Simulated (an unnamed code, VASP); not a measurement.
**Two plane-wave programs on TaS2**

```
Ta S
1.0
     3.35000    0.00000    0.00000
    -1.67500    2.90119    0.00000
     0.00000    0.00000    5.86000
Ta S
1 2
Direct
  0.00000 0.00000 0.00000
  0.66667 0.33333 0.75000
  0.33333 0.66667 0.25000
```

Alike in both runs: task band structure; functional RPBE; k mesh 9 × 9 × 5; occupations fermi-dirac, width 0.05 eV; no spin polarisation.

|  | VASP | unnamed code |
| --- | --- | --- |
| version | VASP 6.6.1 | unnamed code |
| potentials or method | VASP PAW PBE potentials, release 64 (Ta_pv, S) | unnamed-code PAW |
| plane-wave cutoff (eV) | 520 | 420 |
| valence electrons in the cell | 23 | 25 |

|  | VASP | unnamed code | unnamed code less VASP |
| --- | --- | --- | --- |
| gap on the k mesh at the Fermi level (eV) | none | none | - |
| pressure (GPa) | 11.8 | 11.9 | +0.09 |
| largest component of the traceless stress (GPa) | 3.38 | 3.32 | -0.061 |
| rms of the force components (eV/Å) | 0.623 | 0.621 | -0.0011 |

Atom by atom the forces differ by 0.001 eV/Å (rms over components). A gap of «none» marks a metal or a gap that the smearing closes. The two sets of potentials don't hold the same shells in valence.

Caveats: spin-orbit coupling is left out, which moves the levels of the heavy elements; this functional lacks dispersion, which binds the layers, so the pressure and a relaxed spacing across them are unreliable; the PAW data sets were made with another functional, which shifts forces and pressure a little (VASP); the PAW data sets come from PBE, with cores solved anew for the run's functional, which leaves a small shift of forces and pressure (unnamed code); forces of over 1 eV/Å show positions far from the minimum, so gaps and moduli don't describe the material at rest (unnamed code).

Time and hardware:

- unnamed code: 4.2 s of wall time on 2 threads of an Intel Xeon at 2.7 GHz, started by `dft run input.yaml --threads 2 --pin off --max-ram 5632MiB --backend cpu --events-out ev --progress --plain --runs-dir out`.

Each time is that of a single run on a host shared with other jobs, which can slow it. A time includes anything else that the run computed. The unnamed code was a development build.
